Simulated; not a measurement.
# Nd (Fm-3m): reference runs

Aim: a first look at Nd with PBE, on the cell as given and on a disturbed one.

Everything below comes from runs of the program. Logs are shortened: lines on timing, memory, paths and dates and some standing lists are left out, and cuts for length are marked.

## 1. The crystal as given

The structure is cubic, space group Fm-3m (No. 225). The conventional cell has a = 5.210 Å, b = 5.210 Å, c = 5.210 Å, α = 90.00°, β = 90.00°, γ = 90.00°. Around Nd (site symmetry m-3m) lie 12 Nd at 3.68 Å.

This isn't the form of Nd at room conditions, which is double hcp.

## 2. Single point, PBE, collinear spin, ferromagnetic start

The input, input.yaml:

```yaml
crystal:
  lattice:
    - [0.0, 2.6049204508, 2.6049204508]
    - [2.6049204508, 0.0, 2.6049204508]
    - [2.6049204508, 2.6049204508, 0.0]
  atoms:
    - { symbol: Nd, position: [0.0, 0.0, 0.0], spin: 3.0 }
hamiltonian:
  xc: pbe
  pseudopotentials: { kind: paw }
magnetization:
  spin_polarized: true
kpoints:
  mp_grid: { grid: [9, 9, 9] }
scf:
  occupations: { method: fermi_dirac, width: 0.05 }
output:
  forces: true
  stress: true
  eigenvalues: true
```

Potentials or basis: built-in PAW.

Started as:

```sh
dft run input.yaml --threads 1 --pin off --max-ram 2560MiB --backend cpu --events-out ev --progress --plain --runs-dir out
```

Output:

```text
Warning: where this run starts from atoms, the 4f shell of Nd (site 0, from 0) starts with a moment of 3.13 μB, by Hund's first rule and in the place of the 3.00 μB that the deck gives it, the electrons of either spin spread evenly over its orbitals. The first iterations hold it so, then one of them chooses the order of the orbitals in the run's own bands; that SCF has its whole band count from the start. To start from spheres of the given moment, with no order chosen, type scf.initial_density.shell_occupations: []
Warning: RAYON_NUM_THREADS=1 ignored (pool sized by the plan → 1); use --threads N
band count auto-derived: 16 (N_el = 14.0; filled up to band 7; 13 by the electrons, moments and atoms)
Engine: dft, aarch64-unknown-linux-gnu
Pseudopotentials: kind: paw
Pseudopotential: Nd, paw, valence charge 14, recommended cutoff 420 eV (normal), Nd.paw
Functional definition: PBE
  parameter kappa = 0.804
  parameter beta = 0.06672455060314922
  exchange = pbe_x(kappa = kappa, mu = beta*pi^2/3)
  correlation = pbe_c(beta = beta)
Crystal: 1 atoms, lattice volume = 35.352 Å³
Basis set: ecut = 420 eV, 701 PW (Γ), exchange–correlation on 50×50×50 points (8 copies of the dense FFT grid, shifted against one another)
Bands: 16, of which v1, the nominal top of the filled ones, is band 7 counted from 1 (6 counted from 0)
Symmetry: 48 space group operations
Space group: Fm-3m (ITA 225), of the structure as read, at distance tolerance 3.3e-5 Å
Magnetic group: BNS 225.116 (UNI 1618), of the structure as read, at distance tolerance 3.3e-5 Å
k-points: 35 of 729
Non-local potential: Nd, projectors of the file, l = 0: 3, l = 1: 2, l = 2: 2, l = 3: 3
PAW form: soft (Blöchl's): semilocal exchange-correlation on the pseudo side does not see the compensation charge
PAW one-centre angular grid: Nd, 590 points (default); XC on 64 Gauss nodes
Initial density: superposition of atomic densities (chi_scale 0.1, normalization cell)
Initial wavefunctions: pseudopotential atomic-orbital guess
Functional: x = pbe(κ = 0.804, μ = 0.2195149727645171), c = pbe(β = 0.06672455060314922)
SCF iter   1: F=—  HF=-7330.249065 eV  |F-HF|=—  |Δ(HF+E_count)|=         —  Δρ=5.13e-2 (↑5.09e-2 ↓5.13e-2)  dr2=2.96e-2  dr2_m=8.39e-1  M=3.523 μB ∫|m|=3.523 μB  β_m=0.30  ethr=3.10e-3  ⟨swp⟩=5.6  Hψ=5125  notcnv=0
preconditioner: auto → none  [metal: Δε(μ)=0.002 eV  Ē_g=11.238 eV  σ=0.050 eV  W_gap=0.01  n_scr=8 (ndim 8)  ℏωp=21.6 eV  f_vac=0.000  D(μ)=18.64/eV (n_scr^D=536)  sad-step TF]
SCF iter   2: F=—  HF=-7330.676040 eV  |F-HF|=—  |Δ(HF+E_count)|=   4.27e-1  Δρ=3.80e-2 (↑3.80e-2 ↓3.64e-2)  dr2=7.21e-3  dr2_m=4.47e-1  M=3.605 μB ∫|m|=3.605 μB  β_m=0.65  ethr=2.11e-4  ⟨swp⟩=2.0  Hψ=2182  notcnv=0  defer=60
SCF iter   3: F=—  HF=-7330.745690 eV  |F-HF|=—  |Δ(HF+E_count)|=   6.96e-2  Δρ=3.02e-3 (↑2.65e-3 ↓3.02e-3)  dr2=2.12e-3  dr2_m=1.86e-3  M=3.852 μB ∫|m|=3.852 μB  β_m=0.65  ethr=5.15e-5  ⟨swp⟩=2.9  Hψ=2485  notcnv=0  defer=71
SCF iter   4: F=—  HF=-7330.894166 eV  |F-HF|=—  |Δ(HF+E_count)|=         —  Δρ=3.09e-2 (↑3.09e-2 ↓2.08e-3)  dr2=5.93e-2  dr2_m=7.84e-2  M=3.945 μB ∫|m|=3.945 μB  β_m=0.65  ethr=1.51e-5  ⟨swp⟩=2.0  Hψ=2441  notcnv=0  defer=71
Mixer restart at iter 4: flushing history
SCF iter   5: F=—  HF=-7330.882665 eV  |F-HF|=—  |Δ(HF+E_count)|=         —  Δρ=3.57e-2 (↑3.57e-2 ↓5.58e-3)  dr2=3.58e-1  dr2_m=1.14e-1  M=4.253 μB ∫|m|=4.253 μB  β_m=0.65  ethr=1.51e-5  ⟨swp⟩=3.4  Hψ=2712  notcnv=0  defer=71
Mixer restart at iter 5: flushing history
SCF iter   6: F=—  HF=-7330.968331 eV  |F-HF|=—  |Δ(HF+E_count)|=         —  Δρ=3.28e-2 (↑3.28e-2 ↓6.46e-3)  dr2=5.34e-1  dr2_m=6.70e-2  M=4.103 μB ∫|m|=4.103 μB  β_m=0.65  ethr=1.51e-5  ⟨swp⟩=4.5  Hψ=4412  notcnv=0  defer=73
Mixer restart at iter 6: flushing history
SCF iter   7: F=—  HF=-7331.022017 eV  |F-HF|=—  |Δ(HF+E_count)|=   5.37e-2  Δρ=2.30e-2 (↑2.30e-2 ↓5.79e-3)  dr2=2.94e-1  dr2_m=3.00e-2  M=4.223 μB ∫|m|=4.223 μB  β_m=0.51  ethr=1.51e-5  ⟨swp⟩=4.3  Hψ=4244  notcnv=0  defer=74
SCF iter   8: F=—  HF=-7330.910455 eV  |F-HF|=—  |Δ(HF+E_count)|=   1.12e-1  Δρ=2.62e-3 (↑2.62e-3 ↓6.62e-4)  dr2=6.28e-4  dr2_m=7.26e-4  M=4.176 μB ∫|m|=4.176 μB  β_m=0.76  ethr=1.51e-5  ⟨swp⟩=4.0  Hψ=3583  notcnv=0  defer=72
SCF iter   9: F=—  HF=-7330.919822 eV  |F-HF|=—  |Δ(HF+E_count)|=   9.37e-3  Δρ=2.43e-3 (↑2.43e-3 ↓2.21e-4)  dr2=1.91e-3  dr2_m=5.18e-4  M=4.181 μB ∫|m|=4.181 μB  β_m=0.88  ethr=4.48e-6  ⟨swp⟩=2.0  Hψ=2362  notcnv=0  defer=69
[... 8 lines left out ...]
Symmetry: 24 space group operations
k-points: 45 of 729
SCF iter   1: F=—  HF=-7330.249067 eV  |F-HF|=—  |Δ(HF+E_count)|=         —  Δρ=5.13e-2 (↑5.09e-2 ↓5.13e-2)  dr2=2.96e-2  dr2_m=8.39e-1  M=3.523 μB ∫|m|=3.523 μB  β_m=0.30  ethr=3.10e-3  ⟨swp⟩=5.6  Hψ=6531  notcnv=0
SCF iter   2: F=—  HF=-7330.631191 eV  |F-HF|=—  |Δ(HF+E_count)|=   3.82e-1  Δρ=3.79e-2 (↑3.79e-2 ↓3.64e-2)  dr2=7.19e-3  dr2_m=4.46e-1  M=3.605 μB ∫|m|=3.605 μB  β_m=0.65  ethr=2.12e-4  ⟨swp⟩=2.0  Hψ=2800  notcnv=0  defer=75
SCF iter   3: F=—  HF=-7330.703370 eV  |F-HF|=—  |Δ(HF+E_count)|=   7.22e-2  Δρ=3.03e-3 (↑2.72e-3 ↓3.03e-3)  dr2=2.14e-3  dr2_m=1.89e-3  M=3.852 μB ∫|m|=3.852 μB  β_m=0.65  ethr=5.13e-5  ⟨swp⟩=2.9  Hψ=3225  notcnv=0  defer=86
SCF iter   4: F=—  HF=-7330.851193 eV  |F-HF|=—  |Δ(HF+E_count)|=         —  Δρ=2.89e-2 (↑2.89e-2 ↓1.31e-3)  dr2=4.88e-2  dr2_m=6.78e-2  M=3.886 μB ∫|m|=3.886 μB  β_m=0.65  ethr=1.53e-5  ⟨swp⟩=2.0  Hψ=3138  notcnv=0  defer=86
Mixer restart at iter 4: flushing history
iteration 4: the lowest order of the open f orbitals that was found in this iteration's bands is taken; no other order was found there
SCF iter   5: F=—  HF=-7330.864737 eV  |F-HF|=—  |Δ(HF+E_count)|=         —  Δρ=3.38e-2 (↑3.38e-2 ↓4.50e-3)  dr2=3.17e-1  dr2_m=1.01e-1  M=4.144 μB ∫|m|=4.144 μB  β_m=0.65  ethr=1.53e-5  ⟨swp⟩=3.2  Hψ=3472  notcnv=0  defer=86
Mixer restart at iter 5: flushing history
SCF iter   6: F=—  HF=-7330.953272 eV  |F-HF|=—  |Δ(HF+E_count)|=         —  Δρ=3.08e-2 (↑3.08e-2 ↓6.13e-3)  dr2=4.72e-1  dr2_m=5.95e-2  M=3.956 μB ∫|m|=3.956 μB  β_m=0.65  ethr=1.53e-5  ⟨swp⟩=4.4  Hψ=5745  notcnv=0  defer=79
Mixer restart at iter 6: flushing history
SCF iter   7: F=—  HF=-7331.003929 eV  |F-HF|=—  |Δ(HF+E_count)|=   5.07e-2  Δρ=2.23e-2 (↑2.23e-2 ↓5.29e-3)  dr2=2.70e-1  dr2_m=2.86e-2  M=4.057 μB ∫|m|=4.057 μB  β_m=0.51  ethr=1.53e-5  ⟨swp⟩=4.3  Hψ=5418  notcnv=0  defer=79
SCF iter   8: F=—  HF=-7330.903670 eV  |F-HF|=—  |Δ(HF+E_count)|=   1.00e-1  Δρ=2.31e-3 (↑2.31e-3 ↓3.69e-4)  dr2=4.73e-4  dr2_m=4.94e-4  M=3.998 μB ∫|m|=3.998 μB  β_m=0.76  ethr=1.53e-5  ⟨swp⟩=4.0  Hψ=4632  notcnv=0  defer=79
SCF iter   9: F=—  HF=-7330.911056 eV  |F-HF|=—  |Δ(HF+E_count)|=   7.39e-3  Δρ=1.85e-3 (↑1.85e-3 ↓2.94e-4)  dr2=1.08e-3  dr2_m=3.02e-4  M=3.967 μB ∫|m|=3.967 μB  β_m=0.88  ethr=3.38e-6  ⟨swp⟩=2.0  Hψ=2825  notcnv=0  defer=80
SCF iter  10: F=—  HF=-7330.912858 eV  |F-HF|=—  |Δ(HF+E_count)|=   1.80e-3  Δρ=4.72e-4 (↑4.72e-4 ↓1.63e-4)  dr2=3.82e-5  dr2_m=1.99e-5  M=3.953 μB ∫|m|=3.953 μB  β_m=0.90  ethr=3.38e-6  ⟨swp⟩=2.1  Hψ=2753  notcnv=0  defer=83
SCF iter  11: F=—  HF=-7330.913156 eV  |F-HF|=—  |Δ(HF+E_count)|=   2.98e-4  Δρ=5.13e-4 (↑5.13e-4 ↓5.38e-5)  dr2=7.98e-5  dr2_m=2.39e-5  M=3.940 μB ∫|m|=3.940 μB  β_m=0.95  ethr=2.73e-7  ⟨swp⟩=2.2  Hψ=2722  notcnv=0  defer=78
SCF iter  12: F=—  HF=-7330.913192 eV  |F-HF|=—  |Δ(HF+E_count)|=   3.52e-5  Δρ=3.13e-4 (↑3.13e-4 ↓4.22e-5)  dr2=3.67e-5  dr2_m=7.98e-6  M=3.939 μB ∫|m|=3.939 μB  β_m=0.97  ethr=2.73e-7  ⟨swp⟩=2.2  Hψ=1964  notcnv=0  defer=78
SCF iter  13: F=—  HF=-7330.913235 eV  |F-HF|=—  |Δ(HF+E_count)|=   4.37e-5  Δρ=1.57e-4 (↑1.57e-4 ↓2.20e-5)  dr2=7.38e-6  dr2_m=2.10e-6  M=3.939 μB ∫|m|=3.939 μB  β_m=0.99  ethr=2.62e-7  ⟨swp⟩=2.0  Hψ=2026  notcnv=0  defer=78
SCF iter  14: F=—  HF=-7330.913262 eV  |F-HF|=—  |Δ(HF+E_count)|=   2.69e-5  Δρ=3.99e-5 (↑3.99e-5 ↓2.55e-5)  dr2=3.49e-7  dr2_m=2.65e-7  M=3.942 μB ∫|m|=3.942 μB  β_m=0.99  ethr=5.27e-8  ⟨swp⟩=2.2  Hψ=2404  notcnv=0  defer=76
SCF iter  15: F=—  HF=-7330.913265 eV  |F-HF|=—  |Δ(HF+E_count)|=   2.46e-6  Δρ=1.17e-5 (↑8.36e-6 ↓1.17e-5)  dr2=1.17e-8  dr2_m=3.18e-8  M=3.942 μB ∫|m|=3.942 μB  β_m=1.00  ethr=2.49e-9  ⟨swp⟩=2.1  Hψ=2164  notcnv=0  defer=78
SCF iter  16: F=-7330.913265 eV  HF=-7330.913265 eV  |F-HF|=5.49e-9  |Δ(HF+E_count)|=   3.74e-7  Δρ=6.18e-6 (↑6.18e-6 ↓2.15e-6)  dr2=1.22e-8  dr2_m=4.24e-9  M=3.942 μB ∫|m|=3.942 μB  ethr=8.35e-11  ⟨swp⟩=5.3  Hψ=6241  notcnv=0
SCF 2 converged in 16 iterations: F = -7330.913265 eV  dr2 = 1.22e-8
SCF converged after 16 iterations
Magnetization: 3.9422 μB (8.9711 up, 5.0289 down)
Absolute magnetization: 3.9422 μB (∫|ρ↑−ρ↓|, with the PAW one-centre terms)
Spin contamination: 0.0063 ħ² per cell (⟨S²⟩ above its minimum at these occupations)
Per-site moments (μB) at R_I (Å): [(3.6774047287899023, 1.5196144550500637)]
Free energy (F): -7330.913265 eV
Harris-Foulkes:  -7330.913265 eV  (|F-HF|=5.49e-9)
Internal energy: -7330.890185 eV  (E = F + TS)
E sigma→0 (E₀):  -7330.901725 eV
Entropy (-TS):   -0.023080 eV (-23.080 meV/atom)
Fermi energy:    11.573255 eV
--- Per-component energies (eV) ---
  E_band       = -22.505290
  E_kinetic    = 356.316399
  E_local      = -778.424675  (includes V_loc(G=0)·N_el)
  E_nonlocal   = 54.142950
  E_hartree    = 307.496541
  E_xc         = -222.249135
  E_vxc        = -239.608272  (∫ρ·V_xc dr)
  E_paw        = -5806.292103  (= ΣΔE_a)
  E_vpaw       = -29.921085  (= ΣTr[D̂ρ^β])
  E_aug_tail   = -0.000000  (compensation charges beyond the density's cutoff)
  E_ewald      = -1241.880163
  E_smearing   = -0.023080  (= −TS)
  E_closure    = 0.000000  (closes the sum)
  Σ components = -7330.913265   (vs F -7330.913265, Δ=0.00e0)
--- Forces (eV/Å), atoms counted from 1 ---
  atom   1  Nd    -0.00000000    -0.00000000     0.00000000
  max |Σ_I F_I| component: 3.29e-32 eV/Å
--- Stress (GPa, compression-positive) ---
        0.150130      -0.000000       0.000000
       -0.000000       0.150130       0.000000
        0.000000      -0.000000       0.150130
  P = ⅓ Tr σ = 0.1501 GPa (1.501 kbar)
--- Band table (eV; the first three rows and the last of 90) ---
  k-point 0 ↑: bands = ["-25.8169", "-6.5180", "-6.5180", "-6.5180", "7.5668", "11.1599", "11.1599", "11.1599", "11.2099", "12.1700", "12.1700", "12.1700", "13.1593", "13.1593", "13.1593", "15.5917"]
  k-point 1 ↑: bands = ["-25.8027", "-6.6554", "-6.5344", "-6.5344", "7.9142", "11.1493", "11.1502", "11.1502", "11.1774", "12.1210", "12.1210", "12.1620", "12.9634", "13.3694", "13.3694", "15.4478"]
  k-point 2 ↑: bands = ["-25.7664", "-6.9869", "-6.5757", "-6.5757", "8.7515", "11.1179", "11.1352", "11.1352", "11.1529", "12.0710", "12.0710", "12.1372", "12.6739", "13.5756", "13.5756", "15.5075"]
  k-point 44 ↓: bands = ["-24.0450", "-6.0481", "-5.9024", "-5.6213", "11.3211", "12.4562", "12.7484", "13.2988", "13.5116", "13.7521", "13.9814", "14.1889", "14.2939", "14.3003", "15.7753", "18.5088"]
```

Run time: 23 s. Hardware: 1 thread of Arm Neoverse V1, shared host; peak memory 0.28 GiB.

What came out:

| Property | Result |
| --- | --- |
| Free energy | -7330.9133 eV |
| Pressure | 0.2 GPa |
| Band gap on the k mesh | none (metal or under the smearing width) |
| Net moment | 3.94 μB per cell |
| Absolute moment | 3.94 μB per cell |
| Site moments | Nd +3.68 μB |

Caveat: the magnetic or orbital state may not be the lowest; spin-orbit coupling is left out, which moves the levels of the heavy elements. The state reached can hang on the start; a lower one may exist.

(Continued in part 2 of 2.)
